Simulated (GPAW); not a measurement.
Here is a GPAW 26.7.0 calculation.

Contents of run.py:

```python
from ase import Atoms
from ase.filters import FrechetCellFilter
from ase.io import write
from ase.optimize import BFGS
from gpaw import GPAW, PW, setup_paths

setup_paths.insert(0, '.')

atoms = Atoms(['Hf', 'C'],
              cell=[[0.0, 2.325, 2.325],
                    [2.325, 0.0, 2.325],
                    [2.325, 2.325, 0.0]],
              scaled_positions=[[0.5, 0.5, 0.5],
                                [0.0, 0.0, 0.0]],
              pbc=True)

calc = GPAW(mode=PW(800),
            xc='PBEsol',
            kpts={'size': (10, 10, 10), 'gamma': True},
            occupations={'name': 'fermi-dirac', 'width': 0.05},
            nbands=18,
            convergence={'density': 1e-05, 'forces': 0.0001},
            maxiter=150,
            txt='gpaw.txt')
atoms.calc = calc
opt = BFGS(FrechetCellFilter(atoms), trajectory='relax.traj', logfile='-')
done = opt.run(fmax=0.02, steps=60)
calc.write('gs.gpw')
write('result.traj', atoms)
print('Converged:', done)
print('Cell:', atoms.cell.cellpar().round(4))
print('Volume:', round(atoms.get_volume(), 4))
print(atoms.get_scaled_positions().round(5))
```

Potentials or basis: PAW data sets generated in the run's folder for this functional, pw.

The run is started by

```sh
$ gpaw-setup -f PBEsol C Hf
$ OMP_NUM_THREADS=1 python run.py
```

Problem. Estimate the relaxed volume.

Solution. 12.29 Å³/atom.

Problem. Predict the relaxed cell.

Solution. a = 3.264 Å, b = 3.264 Å, c = 3.264 Å, α = 60.00°, β = 60.00°, γ = 60.00°.

Problem. Predict the space group after relaxing (to 0.05 Å).

Solution. Fm-3m (No. 225).

Problem. What does it give for the band gap on the k mesh?

Solution. None (metal or under the smearing width).

The path:
| step | energy change (eV) | largest force (eV/Å) | pressure (GPa) | volume (Å³) |
| --- | --- | --- | --- | --- |
| 1 | 0.0000 | 0.0000 | -5.31 | 25.14 |
| 2 | -0.0057 | 0.0000 | -3.20 | 24.91 |
| 3 | -0.0085 | 0.0000 | 0.07 | 24.59 |

Caveat: the real-space grid changes only in steps as the cell moves. The run has no spin-orbit coupling, so splittings on Hf are missing.

Run time: the PBEsol cell relaxation behind this (2 atoms in its input) took 1.9 min on one thread of Intel Xeon Platinum 8259CL (Skylake/Cascade Lake). The host was shared with other jobs.
